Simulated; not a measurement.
**Which way does ZnO + MgSe ⇌ ZnSe + MgO run?**

Plane-wave DFT with scalar-relativistic PAW potentials, cutoff 420 eV, Γ-centred meshes chosen by cell and gap, Gaussian smearing with energies taken to zero width. Every cell was relaxed (cell and atoms) in a run of its own, within the symmetry of its start. Functional: PBE.

Total energies hold large constants for each element; a whole number of eV per atom of each element is taken off below, which cancels in a balanced reaction.

```tsv
compound	lowest structure computed	structures tried	V (Å³/atom)	gap on mesh (eV)	E (eV per formula unit, common shift removed)
ZnO	P6_3mc	4	12.32	0.74	-2.8466
MgSe	P6_3mc	5	26.92	2.56	-2.4025
ZnSe	F-43m	2	23.54	1.15	-1.5364
MgO	Fm-3m	7	9.62	4.46	-5.1390
```

Task: Work out the reaction energy at 0 K.

Result: ΔE = E(ZnSe) + E(MgO) − E(ZnO) − E(MgSe) = -1.426 eV, or -138 kJ per mole of reaction (-357 meV/atom). The right side is lower: Zn takes Se and Mg takes O. Pauling's electronegativities (Mg 1.31, Zn 1.65; O 3.44, Se 2.55) would pair Mg with O, the most ionic bond; the result follows that. All four are computed as solids; where they are solids at ordinary conditions entropy changes little. A lower structure that wasn't tried would shift the value, and mixed crystals may lie lower than either side. This functional puts MgSe lowest in P6_3mc, which isn't its usual phase at room temperature.

Timing: 4 timed runs behind this (PBE cell relaxation; inputs of 2 to 4 atoms) took 6.3 to 45 s of wall time each, on 1 to 4 threads of AMD EPYC (Zen 3) or Intel Xeon Platinum 8259CL (Skylake/Cascade Lake). Launch command of the longest: `dft run input.yaml --threads 4 --pin off --max-ram 8192MiB --backend cpu --events-out ev --progress --plain --runs-dir out`. The hosts were shared with other jobs. The program was a development build.
